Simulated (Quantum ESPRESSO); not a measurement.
## LiAg under changes of volume

One of the cells (15.897 Å³/atom); the others are scaled copies at fixed shape and fractional positions:

```
Ag Li
1.0
     3.16800    0.00000    0.00000
     0.00000    3.16800    0.00000
     0.00000    0.00000    3.16800
Ag Li
1 1
Direct
  0.50000 0.50000 0.50000
  0.00000 0.00000 0.00000
```

```yaml
Program: Quantum ESPRESSO 7.5
Functional: PBE
Potentials_or_basis: SSSP 1.3 efficiency PBE
Cutoff: 816 eV
Density_cutoff: 5987 eV
k_mesh: 8 × 8 × 8
Occupations: fermi-dirac, width 0.05 eV
Spin: no spin polarisation
```

```tsv
volume (Å³/atom)	energy over the lowest point (meV/atom)	pressure (GPa)
14.944	?	?
15.261	5.14	2.3
15.579	1.58	1.2
15.897	0.00	0.3
16.215	0.19	-0.5
16.533	1.96	-1.3
16.851	5.13	-1.9
```

**Question.** What does the run at 14.944 Å³/atom give?

**Answer.** Energy over the lowest point 10.93 meV/atom; pressure 3.5 GPa.

Worked out: A Birch-Murnaghan fit of order 3 (a polynomial in V^(-2/3)) to the other rows has its minimum at 16.02 Å³/atom with B0 = V·E''(V) = 43 GPa and B' = 4.8. It gives 10.91 meV/atom at 14.944 Å³/atom, against the run's 10.93, and -dE/dV = 3.5 GPa, against 3.5.

Energies are extrapolated to zero smearing.

Cost: 7 timed runs behind this (PBE single point; inputs of 2 atoms) needed 15 to 17 s of wall time each (median 17 s), on one thread of Arm Neoverse V1. Launch command: `OMP_NUM_THREADS=1 pw.x -in pw.in > pw.out`. The hosts were shared, so the times are rough.
